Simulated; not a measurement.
A run of the program:

input.yaml

```yaml
crystal:
  lattice:
    - [3.8141374133, 0.0, 0.0]
    - [0.0, 3.8141374133, 0.0]
    - [0.0, 0.0, 3.8141374133]
  atoms:
    - { symbol: Ir, position: [0.50083, 0.002181, 0.483684], spin: 0.6 }
    - { symbol: Ir, position: [0.506731, 0.50941, 0.001219], spin: 0.6 }
    - { symbol: Ir, position: [-0.011604, 0.500553, 0.499883], spin: 0.6 }
    - { symbol: Cr, position: [-0.003082, 0.014826, 0.004991], spin: 3.0 }
kpoints:
  mp_grid: { grid: [7, 7, 7] }
scf:
  occupations: { method: fermi_dirac, width: 0.05 }
hamiltonian:
  xc: pbesol
  pseudopotentials: { kind: all_electron, lapw: { basis_error: 0.001 } }
magnetization:
  spin_polarized: true
output:
  forces: true
  stress: true
  eigenvalues: true
  populations: true
```

Potentials or basis: all-electron LAPW, scalar-relativistic.

The run is started by

```sh
$ dft run input.yaml --threads 4 --pin off --max-ram 12288MiB --backend cpu --events-out ev --progress --plain --runs-dir out
```

Hardware: 4 threads of Intel(R) Xeon(R) 6975P-C (Granite Rapids), with other jobs on the host.

**Question.** Estimate the wall time of this run.

**Answer.** Run time: 3.6 min on 4 threads of Intel(R) Xeon(R) 6975P-C (Granite Rapids), on a shared host, peak memory 3.4 GiB. Counts: scf iterations 12, plane waves 691, k points 172, bands 86.
